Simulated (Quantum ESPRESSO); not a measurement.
# ZrB (Fm-3m) in Quantum ESPRESSO: a series of runs, part 2 of 2

Quantum ESPRESSO 7.5. The steps go on from the part before.

## Step 3: Phonons, PBE

pw.in

```
&CONTROL
  calculation = 'scf'
  prefix = 'pwscf'
  outdir = './tmp'
  pseudo_dir = './pseudo'
  tprnfor = .true.
  tstress = .true.
  disk_io = 'low'
/
&SYSTEM
  ibrav = 0
  nat = 2
  ntyp = 2
  ecutwfc = 45
  ecutrho = 360
  nbnd = 13
  occupations = 'smearing'
  smearing = 'mv'
  degauss = 0.01469973
/
&ELECTRONS
  conv_thr = 4d-10
  electron_maxstep = 120
  mixing_beta = 0.5
/
ATOMIC_SPECIES
Zr    91.2240 zr_pbe_v1.uspp.F.UPF
B     10.8100 b_pbe_v1.4.uspp.F.UPF
CELL_PARAMETERS angstrom
   0.0000000000    2.3250000000    2.3250000000
   2.3250000000    0.0000000000    2.3250000000
   2.3250000000    2.3250000000    0.0000000000
ATOMIC_POSITIONS angstrom
Zr     0.0000000000    0.0000000000    0.0000000000
B      2.3250000000    2.3250000000    2.3250000000
K_POINTS automatic
10 10 10 0 0 0
```

relax.in

```
&CONTROL
  calculation = 'vc-relax'
  prefix = 'pwscf'
  outdir = './tmp'
  pseudo_dir = './pseudo'
  tprnfor = .true.
  tstress = .true.
  disk_io = 'low'
  nstep = 40
  forc_conv_thr = 0.0001
  etot_conv_thr = 1d-06
/
&SYSTEM
  ibrav = 0
  nat = 2
  ntyp = 2
  ecutwfc = 45
  ecutrho = 360
  nbnd = 13
  occupations = 'smearing'
  smearing = 'mv'
  degauss = 0.01469973
/
&ELECTRONS
  conv_thr = 4d-10
  electron_maxstep = 120
  mixing_beta = 0.5
/
&IONS
  ion_dynamics = 'bfgs'
/
&CELL
  cell_dynamics = 'bfgs'
  press = 0
  press_conv_thr = 0.2
/
ATOMIC_SPECIES
Zr    91.2240 zr_pbe_v1.uspp.F.UPF
B     10.8100 b_pbe_v1.4.uspp.F.UPF
CELL_PARAMETERS angstrom
   0.0000000000    2.3250000000    2.3250000000
   2.3250000000    0.0000000000    2.3250000000
   2.3250000000    2.3250000000    0.0000000000
ATOMIC_POSITIONS angstrom
Zr     0.0000000000    0.0000000000    0.0000000000
B      2.3250000000    2.3250000000    2.3250000000
K_POINTS automatic
10 10 10 0 0 0
```

scf2.in

```
&CONTROL
  calculation = 'scf'
  prefix = 'pwscf'
  outdir = './tmp'
  pseudo_dir = './pseudo'
  tprnfor = .true.
  tstress = .true.
  disk_io = 'low'
/
&SYSTEM
  ibrav = 0
  nat = 2
  ntyp = 2
  ecutwfc = 45
  ecutrho = 360
  nbnd = 13
  occupations = 'smearing'
  smearing = 'mv'
  degauss = 0.01469973
/
&ELECTRONS
  conv_thr = 1d-13
  electron_maxstep = 120
  mixing_beta = 0.5
  startingpot = 'file'
  startingwfc = 'file'
/
ATOMIC_SPECIES
Zr    91.2240 zr_pbe_v1.uspp.F.UPF
B     10.8100 b_pbe_v1.4.uspp.F.UPF
CELL_PARAMETERS angstrom
   0.0000000000    2.4514201561    2.4514201561
   2.4514201561    0.0000000000    2.4514201561
   2.4514201561    2.4514201561    0.0000000000
ATOMIC_POSITIONS angstrom
Zr     0.0000000000    0.0000000000    0.0000000000
B      2.4514201561    2.4514201561    2.4514201561
K_POINTS automatic
10 10 10 0 0 0
```

ph.in

```
phonons of ZrB
&INPUTPH
  prefix = 'pwscf'
  outdir = './tmp'
  tr2_ph = 1d-18
  fildyn = 'dyn'
  niter_ph = 90
  alpha_mix(1) = 0.4
/
0.5303300859 0.5303300859 0.0000000000
```

Potentials or basis: GBRV 1.5 PBE.

Started as:

```
> OMP_NUM_THREADS=1 pw.x -in pw.in > pw.out
> OMP_NUM_THREADS=1 pw.x -in relax.in > relax.out
> OMP_NUM_THREADS=1 pw.x -in scf2.in > scf2.out
> OMP_NUM_THREADS=1 ph.x -in ph.in > ph.out
```

pw.out:

```text
This program is part of the open-source Quantum ESPRESSO suite
     for quantum simulation of materials; please cite
[... 9 lines left out ...]
     --------------------
     sticks:   dense  smooth     PW     G-vecs:    dense   smooth      PW
     Sum         955     475    151                19603     6879    1243

     Using Slab Decomposition

     bravais-lattice index     =            0
     lattice parameter (alat)  =       6.2135  a.u.
     unit-cell volume          =     169.6272 (a.u.)^3
     number of atoms/cell      =            2
     number of atomic types    =            2
     number of electrons       =        15.00
     number of Kohn-Sham states=           13
     kinetic-energy cutoff     =      45.0000  Ry
     charge density cutoff     =     360.0000  Ry
     scf convergence threshold =      4.0E-10
     mixing beta               =       0.5000
     number of iterations used =            8  plain     mixing
     Exchange-correlation=  SLA  PW   PBX  PBC
                           (   1   4   3   4   0   0   0)

     celldm(1)=   6.213507  celldm(2)=   0.000000  celldm(3)=   0.000000
     celldm(4)=   0.000000  celldm(5)=   0.000000  celldm(6)=   0.000000

     crystal axes: (cart. coord. in units of alat)
               a(1) = (   0.000000   0.707107   0.707107 )
               a(2) = (   0.707107   0.000000   0.707107 )
               a(3) = (   0.707107   0.707107   0.000000 )

     reciprocal axes: (cart. coord. in units 2 pi/alat)
               b(1) = ( -0.707107  0.707107  0.707107 )
               b(2) = (  0.707107 -0.707107  0.707107 )
               b(3) = (  0.707107  0.707107 -0.707107 )

     PseudoPot. # 1 for Zr read from file:
[... 99 lines left out ...]
     iteration #  1     ecut=    45.00 Ry     beta= 0.50
     Davidson diagonalization with overlap
     ethr =  1.00E-02,  avg # of iterations =  2.8

     negative rho (up, down):  6.000E-02 0.000E+00
[... 58 lines left out ...]
     iteration #  8     ecut=    45.00 Ry     beta= 0.50
     Davidson diagonalization with overlap
     ethr =  4.22E-11,  avg # of iterations =  2.0

     negative rho (up, down):  6.123E-02 0.000E+00

     End of self-consistent calculation

          k = 0.0000 0.0000 0.0000 (   893 PWs)   bands (ev):

   -32.0905  -9.8364  -9.8364  -9.8364   6.3668  16.6187  16.6187  16.6187
    18.3956  18.3956  18.5012  18.5012  18.5012

          k = 0.0707 0.0707-0.0707 (   881 PWs)   bands (ev):
[... 146 lines left out ...]
   -31.9297 -10.6927 -10.1671 -10.1671   8.1997  13.5734  14.3869  17.2308
    17.2308  20.1697  21.6280  21.6280  25.3620

          k = 0.2828 0.1414 0.0000 (   864 PWs)   bands (ev):

   -32.0256 -10.2637  -9.9914  -9.8986   7.9314  13.4878  14.6414  15.1379
    17.0709  19.2739  20.6325  21.6126  24.7845

          k = 0.3536 0.2121-0.0707 (   867 PWs)   bands (ev):
[... 71 lines left out ...]
   -31.9297 -10.5163 -10.3540 -10.1780   9.0691  13.6097  13.8762  14.0006
    19.1182  20.5937  21.6390  22.8486  24.8972

     the Fermi energy is    14.6691 ev

!    total energy              =    -105.57306816 Ry
     estimated scf accuracy    <          3.3E-11 Ry
     smearing contrib. (-TS)   =       0.00051670 Ry
     internal energy E=F+TS    =    -105.57358486 Ry

     The total energy is F=E-TS. E is the sum of the following terms:
     one-electron contribution =      -8.24081441 Ry
     hartree contribution      =      12.38941806 Ry
     xc contribution           =     -20.96327614 Ry
     ewald contribution        =     -88.75891237 Ry

     convergence has been achieved in   8 iterations

     negative rho (up, down):  6.123E-02 0.000E+00

     Forces acting on atoms (cartesian axes, Ry/au):

     atom    1 type  1   force =     0.00000000    0.00000000    0.00000000
     atom    2 type  2   force =    -0.00000000    0.00000000    0.00000000

     Total force =     0.000000     Total SCF correction =     0.000000

     Computing stress (Cartesian axis) and pressure

     negative rho (up, down):  6.123E-02 0.000E+00
          total   stress  (Ry/bohr**3)                   (kbar)     P=      344.06
   0.00233888   0.00000000   0.00000000          344.06        0.00        0.00
   0.00000000   0.00233888   0.00000000            0.00      344.06        0.00
   0.00000000   0.00000000   0.00233888            0.00        0.00      344.06

=------------------------------------------------------------------------------=
   JOB DONE.
=------------------------------------------------------------------------------=
```

scf2.out:

```text
This program is part of the open-source Quantum ESPRESSO suite
     for quantum simulation of materials; please cite
[... 9 lines left out ...]
     --------------------
     sticks:   dense  smooth     PW     G-vecs:    dense   smooth      PW
     Sum        1069     517    163                22995     7991    1459
[... 424 lines left out ...]
  -0.00000000   0.00000000   0.00000000           -0.00        0.00        0.00
   0.00000000  -0.00000000   0.00000000            0.00       -0.00        0.00
   0.00000000   0.00000000  -0.00000000            0.00        0.00       -0.00

=------------------------------------------------------------------------------=
   JOB DONE.
=------------------------------------------------------------------------------=
```

What came out:

* Free energy: -1436.8036 eV
* Relaxed volume: 14.73 Å³/atom
* Relaxed cell: a = 3.467 Å, b = 3.467 Å, c = 3.467 Å, α = 60.00°, β = 60.00°, γ = 60.00°
* Space group after relaxing (to 0.05 Å): Fm-3m (No. 225)
* Pressure after relaxing: 0.0 GPa
* Band gap on the k mesh: none (metal or under the smearing width)
* Highest phonon frequency at the q point run: 492 cm⁻¹

The path:
```
step  energy change (eV)  largest force (eV/Å)  pressure (GPa)  volume (Å³)
   1              0.0000                0.0000           34.41        25.14
   2             -0.4064                0.0000           -1.81        29.81
   3             -0.4083                0.0000           -0.38        29.53
   4             -0.4084                0.0000            0.01        29.46
   5             -0.4084                0.0000            0.00        29.46
```

Final structure:
```xyz
2
Lattice="0.0000 2.4514 2.4514 2.4514 0.0000 2.4514 2.4514 2.4514 0.0000" Properties=species:S:1:pos:R:3 pbc="T T T"
Zr    0.0000    0.0000    0.0000
B     2.4514    2.4514    2.4514
```

Levels at points of the mesh, in eV from the Fermi level:
| k point | band 5 | band 6 | band 7 | band 8 | band 9 | band 10 | band 11 | band 12 |
| --- | --- | --- | --- | --- | --- | --- | --- | --- |
| (0.00, 0.00, 0.00) | -8.03 | 1.75 | 1.75 | 1.75 | 3.15 | 3.15 | 3.43 | 3.43 |
| (0.00, 0.00, -0.50) | -4.17 | -3.79 | -1.15 | -1.15 | 4.82 | 4.82 | 6.09 | 7.50 |
| (0.00, -0.50, -0.50) | -6.09 | -0.79 | -0.76 | 2.05 | 2.05 | 4.56 | 5.73 | 5.73 |

Phonon frequencies in cm⁻¹ (negative: imaginary):
```csv
q point,frequencies
"(0.375, 0.375, 0.750)",177 189 199 420 457 492
```

Phonon modes at q = (0.375, 0.375, 0.750) in reciprocal lattice units:
```tsv
mode	symmetry	cm⁻¹
1	B_1	177
2	A_1	189
3	B_2	199
4	B_1	420
5	A_1	457
6	B_2	492
```

Caveat: the volume moved by over 15 % at a fixed basis, so the end points are rough; the q point doesn't lie on the k mesh, which can shift a metal's frequencies strongly unless the mesh is converged.
